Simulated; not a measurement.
## A series in volume per atom on C

Periodic Kohn-Sham DFT of a crystal at fixed atoms; pressure and stress are positive in compression; the energy is the free energy less that of spherical unpolarised free atoms; site moments are those in the method's own spheres, positive along +z. The results are calculated, by an electronic-structure code.

Cell of the first row (space group R-3m, No. 166):
```
C
1.0
      1.2030     0.6945     3.2787
     -1.2030     0.6945     3.2787
      0.0000    -1.3891     3.2787
C
2
Direct
  0.16400 0.16400 0.16400
  0.83600 0.83600 0.83600
```

Settings of every row: method frozen-core PAW; functional PBEsol; relativity scalar; k mesh 17x17x17; filling fermi-dirac; smearing width 0.03 eV; wave cutoff 420 eV; paw set soft_2.

Atom start moment: 0 on all atoms.

Limits: PAW files made with PBE; a layered crystal: even scaling strains the bonds within the layers, so this curve is stiffer than the crystal under pressure; small gap, it may come from the mesh.

| row | volume per atom (Å³) | pressure (GPa) |
| --- | --- | --- |
| 1 | 8.218 | 20.872 |
| 2 | 8.393 | ? |
| 3 | 8.568 | 7.14 |
| 4 | 8.655 | 4.081 |
| 5 | 8.742 | 1.16 |
| 6 | 8.83 | -1.632 |
| 7 | 8.917 | -4.3 |
| 8 | 9.092 | -9.286 |
| 9 | 9.267 | -13.839 |

Question: what pressure should row 2 give?

Worked fit of pressure. Take u = (V_r/V)^(2/3) − 1 with V_r = 8.786 Å³ an atom, which is twice the finite (Eulerian) strain; such expansions in the strain, on which the Birch-Murnaghan equation of state is built, carry the rest volume and the bulk modulus. The shown rows have u = 0.04556, 0.01689, 0.01007, 0.00335, -0.00332, -0.00982, -0.02257, -0.03491. Least squares give pressure = −0.2507 + 421.455 × u + 925.61 × u² GPa; a straight line predicts inner rows, each left out in turn, worse (root mean square 0.48 against 0.0095 GPa). The rows lie off it by 0.000, 0.008, -0.006, -0.012, 0.008, 0.000, 0.005, -0.003 (root mean square 0.0065 GPa). The pressure vanishes at u = 0.0006, or V = 8.778 Å³ an atom, and there the bulk modulus at fixed shape and fractions is B = −V dP/dV = (2/3)(1 + u) dP/du = 282 GPa. Letting shape and atoms relax would as a rule lower it, by much in layered, chain or molecular crystals. The withheld row has u = 0.03098, so the fit gives −0.2507 + 421.455 × (0.03098) + 925.61 × (0.03098)² = 13.694 GPa.

The calculation gave 13.691 GPa. The fit lies 0.003 GPa (0.0086 % of the column's range) above it; its largest miss of a shown row is 0.012 GPa.

Run times: 9 timed runs behind this (inputs of 2 atoms) needed 2.2 to 26 s of wall time each (median 3.2 s), on one thread of Arm Neoverse V2 or Intel Xeon 6975P-C (Granite Rapids). Launch command: `dft run input.yaml --threads 1 --pin off --max-ram 3072MiB --backend cpu --events-out ev --progress --plain --runs-dir out`. The hosts were shared, so the times are rough. The program was a development build.
